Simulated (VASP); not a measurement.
# FeBiO3 (R-3m) in VASP: further runs

Runs on FeBiO3. Level: PBEsol+U. Tasks: single point.

Everything below comes from runs of VASP 6.6.1. Logs are shortened: lines on timing, memory, paths and dates and some standing lists are left out, and cuts for length are marked.

## Step 1: Starting point

The structure is trigonal, space group R-3m (No. 166). The conventional cell has a = 5.569 Å, b = 5.569 Å, c = 6.893 Å, α = 90.00°, β = 90.00°, γ = 120.00°. Fe (site symmetry -3m) is surrounded by 6 O at 1.98 Å. Bi (site symmetry -3m) is surrounded by 12 O at 2.78 to 2.80 Å. Around O (site symmetry 2/m) lie 2 Fe at 1.98 Å.

Measurements of this composition are mostly on another form, of space group No. 161.

## Step 2: Single point, PBEsol+U, collinear spin, typed start

File INCAR:

```
PREC     = Accurate       # precision mode
ENCUT    = 520            # plane-wave cutoff, eV
EDIFF    = 1E-7           # SCF threshold, eV
ISMEAR   = 0              # smearing method
SIGMA    = 0.05           # smearing width, eV
LREAL    = F              # projectors in reciprocal space
LASPH    = T              # aspherical terms in the spheres
NELM     = 150            # most SCF steps
ALGO     = Fast           # electronic algorithm
ISIF     = 2              # what is computed and relaxed
LWAVE    = F              # write WAVECAR
LCHARG   = F              # write CHGCAR
ISPIN    = 2              # spin polarisation
MAGMOM   = 5 0 0 0 0      # initial moments
LORBIT   = 11             # projections on sites
LMAXMIX  = 4              # l up to which the mixer works
LDAU     = T              # DFT+U
LDAUTYPE = 2            
LDAUL    = 2 -1 -1        # shell
LDAUU    = 3 0 0          # U, eV
LDAUJ    = 0 0 0        
LDAUPRINT= 1            
GGA      = PS             # functional
NBANDS   = 32             # bands
```

File KPOINTS:

```
Automatic mesh
0
Gamma
  5 5 5
```

File POSCAR:

```
FeBiO3
1.0
    2.7847132500      1.6077549500      2.2975622900
   -2.7847132500      1.6077549500      2.2975622900
    0.0000000000     -3.2155098900      2.2975622900
Fe Bi O
1 1 3
Direct
    0.5000000000      0.5000000000      0.5000000000
    0.0000000000      0.0000000000      0.0000000000
    0.0000000000      0.5000000000      0.5000000000
    0.5000000000      0.0000000000      0.5000000000
    0.5000000000      0.5000000000      0.0000000000
```

Potentials or basis: VASP PAW PBE potentials, release 64 (Fe, Bi_d, O).

Started as:

```console
cat potpaw_PBE.64/Fe/POTCAR potpaw_PBE.64/Bi_d/POTCAR potpaw_PBE.64/O/POTCAR > POTCAR
mpirun -np 1 vasp_std > vasp.out
```

OUTCAR:

```text
PREC = Accurate
   ENCUT = 520
   EDIFF = 1E-7
   ISMEAR = 0
   LREAL = F
   LASPH = T
   NELM = 150
   ISIF = 2
   ISPIN = 2
   LORBIT = 11
   GGA = PS

 ion  position               nearest neighbor table
   1  0.500  0.500  0.500-   5 1.98   5 1.98   3 1.98   4 1.98   4 1.98   3 1.98   2 3.41   2 3.41
                             2 3.41   2 3.41   2 3.41   2 3.41   2 3.45   2 3.45
   2  0.000  0.000  0.000-   5 2.78   5 2.78   3 2.78   3 2.78   4 2.78   4 2.78   3 2.80   3 2.80
                             4 2.80   4 2.80   5 2.80   5 2.80   1 3.41   1 3.41   1 3.41   1 3.41
   3  0.000  0.500  0.500-   1 1.98   1 1.98   2 2.78   2 2.78   2 2.80   2 2.80
   4  0.500  0.000  0.500-   1 1.98   1 1.98   2 2.78   2 2.78   2 2.80   2 2.80
   5  0.500  0.500  0.000-   1 1.98   1 1.98   2 2.78   2 2.78   2 2.80   2 2.80

  LATTYP: Found a trigonal (rhomboedric) cell.
 ALAT       =     3.9519990295
 COS(alpha) =     0.0069815895

  Lattice vectors:

 A1 = (   2.7847132500,   1.6077549500,   2.2975622900)
 A2 = (  -2.7847132500,   1.6077549500,   2.2975622900)
 A3 = (   0.0000000000,  -3.2155098900,   2.2975622900)

Analysis of symmetry for initial positions (statically):
=====================================================================
 Subroutine PRICEL returns:
 Original cell was already a primitive cell.

 Routine SETGRP: Setting up the symmetry group for a
 trigonal (rhombohedral) supercell.

 Subroutine GETGRP returns: Found 12 space group operations
 (whereof 12 operations were pure point group operations)
 out of a pool of 12 trial point group operations.

The static configuration has the point symmetry D_3d.

Analysis of symmetry for dynamics (positions and initial velocities):
=====================================================================
 Subroutine PRICEL returns:
 Original cell was already a primitive cell.

 Routine SETGRP: Setting up the symmetry group for a
 trigonal (rhombohedral) supercell.

 Subroutine GETGRP returns: Found 12 space group operations
 (whereof 12 operations were pure point group operations)
 out of a pool of 12 trial point group operations.

The dynamic configuration has the point symmetry D_3d.

Analysis of structural, dynamic, and magnetic symmetry:
=====================================================================
 Subroutine PRICEL returns:
 Original cell was already a primitive cell.

 Routine SETGRP: Setting up the symmetry group for a
 trigonal (rhombohedral) supercell.

 Subroutine GETGRP returns: Found 12 space group operations
 (whereof 12 operations were pure point group operations)
 out of a pool of 12 trial point group operations.

The overall configuration has the point symmetry D_3d.

 Subroutine INISYM returns: Found 12 space group operations
 (whereof 12 operations are pure point group operations),
 and found     1 'primitive' translations

----------------------------------------------------------------------------------------

                                     Primitive cell

  volume of cell :      61.7190

  direct lattice vectors                    reciprocal lattice vectors
     2.784713250  1.607754950  2.297562290     0.179551701  0.103664223  0.145081304
    -2.784713250  1.607754950  2.297562290    -0.179551701  0.103664223  0.145081304
     0.000000000 -3.215509890  2.297562290     0.000000000 -0.207328445  0.145081304

  length of vectors
     3.951999031  3.951999031  3.951999029     0.253048748  0.253048748  0.253048748

  position of ions in fractional coordinates (direct lattice)
     0.500000000  0.500000000  0.500000000
     0.000000000  0.000000000  0.000000000
     0.000000000  0.500000000  0.500000000
     0.500000000  0.000000000  0.500000000
     0.500000000  0.500000000  0.000000000

[... 96 lines left out ...]
  Thomas-Fermi vector in A             =   2.548505
   LORBIT       =     11    0 simple, 1 ext, 2 COOP (PROOUT), +10 PAW based schemes
 LDA+U is selected, type is set to LDAUTYPE =  2
   angular momentum for each species LDAUL =     2   -1   -1
   U (eV)           for each species LDAUU =   3.0  0.0  0.0
   J (eV)           for each species LDAUJ =   0.0  0.0  0.0
   GGA     = PS    functional components
   LHFCALC =     F    Hartree Fock is set to
   AEXX    =    0.0000 exact exchange contribution
   IVDW    =     0    specifies the selected vdW correction
   LEPSILON=     F    determine dielectric tensor
   LRPA    =     F    only Hartree local field effects (RPA)
 spin polarized calculation
 RMM-DIIS sequential band-by-band and
 Gauss-broadening in eV      SIGMA  =   0.05
  energy-cutoff  :      520.00
  volume of cell :       61.72
 maximum number of plane-waves:      1689
 NGX is ok and might be reduce to    30
   NGX = 15   NGY = 15   NGZ = 15

atom =   1  type =  1  l = 2

 onsite density matrix

spin component  1

  1.0056  0.0000 -0.0000  0.0400 -0.0000
  0.0000  1.0349  0.0000  0.0000  0.0400
 -0.0000  0.0000  0.9778  0.0000  0.0000
  0.0400  0.0000  0.0000  1.0349 -0.0000
 -0.0000  0.0400  0.0000 -0.0000  1.0056

spin component  2

  0.1571 -0.0000  0.0000  0.0840  0.0000
 -0.0000  0.2184  0.0000 -0.0000  0.0840
  0.0000  0.0000  0.0982 -0.0000  0.0000
  0.0840 -0.0000 -0.0000  0.2184  0.0000
  0.0000  0.0840  0.0000  0.0000  0.1571

 occupancies and eigenvectors

  o =  0.0982  v =  0.0000  0.0000  0.0000  0.0000  0.0000 -0.0000  0.0000  1.0000  0.0000 -0.0000      0.0000  0.0000  0.0000  0.0000  0.0000  0.0000  0.0000  0.0000  0.0000  0.0000
  o =  0.0983  v =  0.0000  0.0000  0.0000  0.0000  0.0000  0.8193  0.0000  0.0000 -0.5733 -0.0000      0.0000  0.0000  0.0000  0.0000  0.0000  0.0000  0.0000  0.0000  0.0000  0.0000
  o =  0.0983  v =  0.0000  0.0000  0.0000  0.0000  0.0000  0.0000 -0.5733  0.0000 -0.0000  0.8193      0.0000  0.0000  0.0000  0.0000  0.0000  0.0000  0.0000  0.0000  0.0000  0.0000
  o =  0.2772  v =  0.0000  0.0000  0.0000  0.0000  0.0000  0.0000  0.8193  0.0000  0.0000  0.5733      0.0000  0.0000  0.0000  0.0000  0.0000  0.0000  0.0000  0.0000  0.0000  0.0000
  o =  0.2772  v =  0.0000  0.0000  0.0000  0.0000  0.0000 -0.5733  0.0000  0.0000 -0.8193  0.0000      0.0000  0.0000  0.0000  0.0000  0.0000  0.0000  0.0000  0.0000  0.0000  0.0000
  o =  0.9777  v = -0.8197  0.0000 -0.0000  0.5728 -0.0000  0.0000  0.0000  0.0000  0.0000  0.0000      0.0000  0.0000  0.0000  0.0000  0.0000  0.0000  0.0000  0.0000  0.0000  0.0000
  o =  0.9777  v = -0.0000 -0.5728 -0.0000  0.0000  0.8197  0.0000  0.0000  0.0000  0.0000  0.0000      0.0000  0.0000  0.0000  0.0000  0.0000  0.0000  0.0000  0.0000  0.0000  0.0000
  o =  0.9778  v =  0.0000  0.0000 -1.0000 -0.0000 -0.0000  0.0000  0.0000  0.0000  0.0000  0.0000      0.0000  0.0000  0.0000  0.0000  0.0000  0.0000  0.0000  0.0000  0.0000  0.0000
  o =  1.0628  v =  0.0000  0.8197  0.0000  0.0000  0.5728  0.0000  0.0000  0.0000  0.0000  0.0000      0.0000  0.0000  0.0000  0.0000  0.0000  0.0000  0.0000  0.0000  0.0000  0.0000
  o =  1.0628  v =  0.5728 -0.0000  0.0000  0.8197 -0.0000  0.0000  0.0000  0.0000  0.0000  0.0000      0.0000  0.0000  0.0000  0.0000  0.0000  0.0000  0.0000  0.0000  0.0000  0.0000

 number of electron      41.0000003 magnetization       4.9975137

 Free energy of the ion-electron system (eV)
  ---------------------------------------------------
  ext. energy  EPLUGINS =         0.00000000
  ---------------------------------------------------
  free energy    TOTEN  =       -32.50740480 eV

  energy without entropy =      -32.50494195  energy(sigma->0) =      -32.50617337

 E-fermi :   7.0239     XC(G=0): -11.7850

 val. band max:        6.9762559601   @ k =   0.4000   0.4000   0.0000
 cond. band min:       7.0258925059   @ k =   0.4000   0.0000   0.0000
 fundamental gap:      0.0496365458
 Fermi energy:         7.0239135087

 spin component 1

 k-point     1 :       0.0000    0.0000    0.0000
  band No.  band energies     occupation
      1     -17.2602      1.00000
      2     -17.2602      1.00000
      3     -17.1992      1.00000
      4     -17.1978      1.00000
      5     -17.1978      1.00000
      6     -12.6752      1.00000
[... 654 lines left out ...]
     31      20.8074      0.00000
     32      20.9315      0.00000
 Fermi energy:         7.0239135087

 spin component 2

 k-point     1 :       0.0000    0.0000    0.0000
  band No.  band energies     occupation
      1     -17.2509      1.00000
      2     -17.2509      1.00000
      3     -17.1942      1.00000
      4     -17.1931      1.00000
      5     -17.1931      1.00000
      6     -12.3168      1.00000
[... 654 lines left out ...]
     31      20.9361      0.00000
     32      21.0514      0.00000

------------------------ aborting loop because EDIFF is reached ----------------------------------------

  FORCE on cell =-STRESS in cart. coord.  units (eV):
  Direction    XX          YY          ZZ          XY          YZ          ZX
  --------------------------------------------------------------------------------------
  -------------------------------------------------------------------------------------
  Total       -2.8071733     -2.8071733     -3.3473569      0.0000000     -0.0000000      0.0000000
  in kB      -72.8720389    -72.8720391    -86.8947876      0.0000000     -0.0000001      0.0000000
  external PRESSURE =     -77.5462885 kB  Pullay stress =       0.0000000 kB

 VOLUME and BASIS-vectors are now :
 -----------------------------------------------------------------------------
  energy-cutoff  :      520.00
  volume of cell :       61.72
      direct lattice vectors                 reciprocal lattice vectors
     2.784713250  1.607754950  2.297562290     0.179551701  0.103664223  0.145081304
    -2.784713250  1.607754950  2.297562290    -0.179551701  0.103664223  0.145081304
     0.000000000 -3.215509890  2.297562290     0.000000000 -0.207328445  0.145081304

 POSITION                                       TOTAL-FORCE (eV/Angst)
 -----------------------------------------------------------------------------------
      0.00000      0.00000      3.44634         0.000000      0.000000      0.000000
      0.00000      0.00000      0.00000         0.000000     -0.000000     -0.000000
     -1.39236     -0.80388      2.29756         0.000000     -0.000000      0.000000
      1.39236     -0.80388      2.29756        -0.000000      0.000000      0.000000
      0.00000      1.60775      2.29756        -0.000000     -0.000000     -0.000000
 -----------------------------------------------------------------------------------
    total drift:                               -0.000000      0.000000      0.000000

  FREE ENERGIE OF THE ION-ELECTRON SYSTEM (eV)
  ---------------------------------------------------
  free  energy   TOTEN  =       -32.5074047967 eV

  energy  without entropy=      -32.5049419475  energy(sigma->0) =      -32.50617337

 total charge

# of ion       s       p       d       tot
------------------------------------------
    1        0.405   0.625   5.877   6.907
    2        1.653   0.683   9.964  12.300
    3        1.568   3.385   0.000   4.953
    4        1.568   3.385   0.000   4.953
    5        1.568   3.385   0.000   4.953
--------------------------------------------------
tot          6.763  11.462  15.841  34.066

 magnetization (x)

# of ion       s       p       d       tot
------------------------------------------
    1        0.027   0.044   4.204   4.275
    2        0.002   0.020  -0.000   0.022
    3        0.013   0.180   0.000   0.193
    4        0.013   0.180   0.000   0.193
    5        0.013   0.180   0.000   0.193
--------------------------------------------------
tot          0.069   0.603   4.203   4.876
```

Wall time 2.6 min (1 thread of Intel Xeon Platinum 8488C (Sapphire Rapids), shared host); peak memory 0.21 GiB.

What came out:

- Free energy: -32.5074 eV
- Pressure: -7.8 GPa
- Band gap on the k mesh: 0.05 eV, indirect (least direct gap 0.87 eV)
- Net moment: 5.00 μB per cell
- Site moments: Fe +4.28; Bi +0.02; O +0.19 μB
- Valence electrons inside the program's atomic spheres: Fe 6.91; Bi 12.30; O 4.95

Levels at points of the mesh, in eV from the valence-band top:
Spin up:
```tsv
k point	band 21	band 22	band 23	band 24	band 25	band 26
(0.00, 0.00, 0.00)	-2.66	-2.60	-2.60	3.76	3.87	3.87
```
Spin down:
```
           k point  band 16  band 17  band 18  band 19  band 20  band 21
(0.00, 0.00, 0.00)    -2.23    -2.17    -2.17     0.30     0.30     0.31
```

Eigenvalues of the final occupation matrices:
```
    site  spin  trace               eigenvalues
site 1 d     1   5.06  0.98 0.98 0.98 1.06 1.06
site 1 d     2   0.85  0.10 0.10 0.10 0.28 0.28
```

Caveat: the PAW data sets were made with another functional, which shifts forces and pressure a little; spin-orbit coupling is left out, which as a rule narrows the gap of such compounds by several tenths of an eV; an odd mesh through Γ misses points on the zone boundary, where band edges often lie; a cell with one magnetic atom can't hold antiferromagnetic order, which such compounds often take.

[end of part 1 of 2]
